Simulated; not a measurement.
NiS:

```xyz
4
Lattice="3.4250 0.0000 0.0000 -1.7125 2.9661 0.0000 0.0000 0.0000 5.3400" Properties=species:S:1:pos:R:3 pbc="T T T"
Ni    0.0000    0.0000    2.6700
Ni    0.0000    0.0000    0.0000
S     1.7125    0.9887    4.0050
S     0.0000    1.9774    1.3350
```

Base run:

| Property | Result |
| --- | --- |
| Program | unnamed code |
| Functional | PBE |
| Potentials or basis | built-in PAW |
| Cutoff | 420 eV (not typed: the program's choice for these potentials) |
| k mesh | 8 × 8 × 4 |
| Occupations | fermi-dirac, width 0.05 eV |
| Spin | collinear spin, ferromagnetic start |
| Starting moments | [2.0, 2.0, 0.0, 0.0] μB |
| Fixed moment | 4 μB |

Its results: pressure 8.4 GPa; site moments Ni +1.35; S +0.48 μB.

Task: After a change of settings the same cell gave: pressure -0.4 GPa; site moments Ni +0.56; S +0.14 μB. Which change was it?
A. fixed moment from 4 μB to 1.5 μB; moments at the start from [2.0, 2.0, 0.0, 0.0] to [0.75, 0.75, 0.0, 0.0]
B. fixed moment from 4 μB to 3 μB; moments at the start from [2.0, 2.0, 0.0, 0.0] to [1.5, 1.5, 0.0, 0.0]
C. fixed moment from 4 μB to 2 μB; moments at the start from [2.0, 2.0, 0.0, 0.0] to [1.0, 1.0, 0.0, 0.0]
D. fixed moment from 4 μB to 2.5 μB; moments at the start from [2.0, 2.0, 0.0, 0.0] to [1.25, 1.25, 0.0, 0.0]

Result: A.

Caveats: the total moment is fixed, so each spin has its own Fermi level; the thresholds are loose for stress.

Cost: 7 timed runs behind this (PBE single point; inputs of 4 atoms) took 5.3 to 8.2 s of wall time each (median 6 s), on 2 threads of Intel Xeon Platinum 8375C (Ice Lake). Launch command: `dft run input.yaml --threads 2 --pin off --max-ram 5632MiB --backend cpu --events-out ev --progress --plain --runs-dir out`. The hosts were shared, and the program was a development build.
